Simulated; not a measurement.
This script drives the DFT code, driven from Python.

Script `mass.py`:
```python
from dataclasses import dataclass
import warnings

import dft as az
import numpy as np


@dataclass(frozen=True)
class Options:
    cutoff: int = 550
    occupations: str = "fixed"


opts = Options()

warnings.simplefilter("ignore", az.DeckWarning)

lattice = az.Lattice.of(
    [3.996, 0.0, 0.0],
    [0.0, 3.996, 0.0],
    [0.0, 0.0, 4.063],
)
sites = [
    ("K", [0.0, 0.0, 0.018]),
    ("Nb", [0.5, 0.5, 0.5]),
    ("O", [0.5, 0.5, 0.044]),
    ("O", [0.5, 0.0, 0.54]),
    ("O", [0.0, 0.5, 0.54]),
]
knbo3 = az.Crystal(lattice=lattice)
for symbol, position in sites:
    knbo3 = knbo3.atom(symbol, position)

calculation = (
    knbo3.calculation()
    .functional(az.Functional.LDA)
    .basis(opts.cutoff)
    .kpoints(4)
    .occupations(opts.occupations)
)
out = calculation.band_table().run(threads=1)
rep = out.report
levels = np.array(rep["eigenvalues_ev"])
filled = round(rep["n_electrons"] / 2)
edges = {"top filled band": (filled - 1, levels[:, filled - 1].argmax()), "lowest empty band": (filled, levels[:, filled].argmin())}
gap = levels[:, filled].min() - levels[:, filled - 1].max()
print(f"gap on the mesh {gap:.3f} eV")
if gap <= 0.05:
    print("no gap: band-edge masses have no meaning here")
    edges = {}
reciprocal = 2 * np.pi * np.linalg.inv(out.lattice.cell_ang).T
step = 0.006  # 1/A

pairs = [(0, 1), (0, 2), (1, 2)]
moves = [sign * axis for axis in np.eye(3) for sign in (-1, 1)]
moves += [s1 * np.eye(3)[i] + s2 * np.eye(3)[j] for i, j in pairs for s1 in (1, -1) for s2 in (1, -1)]
for name, (band, index) in edges.items():
    together = int(np.sum(np.abs(levels[index] - levels[index, band]) < 2e-3))
    print(name, "at k =", np.round(rep["kpoints_frac"][index], 4), f"E = {levels[index, band]:.4f} eV, degeneracy {together}")
    centre = np.array(rep["kpoints_frac"][index]) @ reciprocal
    points = [centre] + [centre + step * move for move in moves]
    table = calculation.band_structure(points, intervals=1, cartesian=True).run(threads=1).band_structure().channels[0].eigenvalues_ev
    if together > 1:
        level = np.flatnonzero(np.abs(levels[index] - levels[index, band]) < 2e-3)
        along = (table[1, level] + table[2, level] - 2 * table[0, level]) / step ** 2
        print("  degenerate level, no single mass tensor; masses of its branches along x:", np.round(7.61996 / along, 3), "m_e")
        continue
    e = table[:, band]
    hessian = np.diag((e[1:7:2] + e[2:7:2] - 2 * e[0]) / step ** 2)
    for (i, j), (pp, pm, mp, mm) in zip(pairs, e[7:].reshape(3, 4)):
        hessian[i, j] = hessian[j, i] = (pp - pm - mp + mm) / (4 * step ** 2)
    curvatures, axes = np.linalg.eigh(hessian)
    slope = (e[2:7:2] - e[1:7:2]) / (2 * step)
    print("  slope (eV A):", np.round(slope, 3) + 0.0, "" if np.abs(slope).max() < 0.05 else "- no extremum here, so these are local curvatures and no band-edge masses")
    for curvature, axis in zip(curvatures, axes.T):
        print(f"  principal mass {7.61996 / curvature:8.3f} m_e along", np.round(axis, 2) + 0.0)
```

It is started by `python mass.py`. How long does it take on 1 thread of Arm Neoverse V1, with other jobs on the host, and how much memory does it need?

It took about 18 s, with a peak of 0.39 GiB, for 3 runs of the engine.

`python mass.py` gives:
```text
gap on the mesh 1.502 eV
top filled band at k = [-0.5 -0.5 -0.5] E = 7.9441 eV, degeneracy 1
  slope (eV A): [0. 0. 0.]
  principal mass   -1.000 m_e along [1.   0.05 0.  ]
  principal mass   -1.000 m_e along [ 0.05 -1.    0.  ]
  principal mass  -25.878 m_e along [ 0.  0. -1.]
lowest empty band at k = [0. 0. 0.] E = 9.4462 eV, degeneracy 1
  slope (eV A): [0. 0. 0.]
  principal mass    8.515 m_e along [0. 0. 1.]
  principal mass    0.266 m_e along [-0.93 -0.37  0.  ]
  principal mass    0.266 m_e along [ 0.37 -0.93  0.  ]
```

Caveats:
- Absolute energies stand on the zero of these potentials, so only differences at equal settings mean something. A total without «per atom» is that of the cell as typed.
- No spin polarisation was allowed.
- Semilocal gaps usually lie well under measured ones.
- The computed bands are complete only to about 5.5 eV above the Fermi level.
- The structure is a deposited one; some such entries were measured under pressure or heat, so a shift against it needn't be the functional's error alone.
- Gaps and levels are Kohn-Sham values on a finite set of k-points, without spin-orbit coupling.
- The masses are finite-difference curvatures at extrema found on a coarse mesh, which needn't be the true band edges; a step that is long against the gap makes them too heavy. Negative values are curvatures of valence bands (the hole mass is their size). Spin-orbit coupling is left out, and light masses scale with the Kohn-Sham gap.
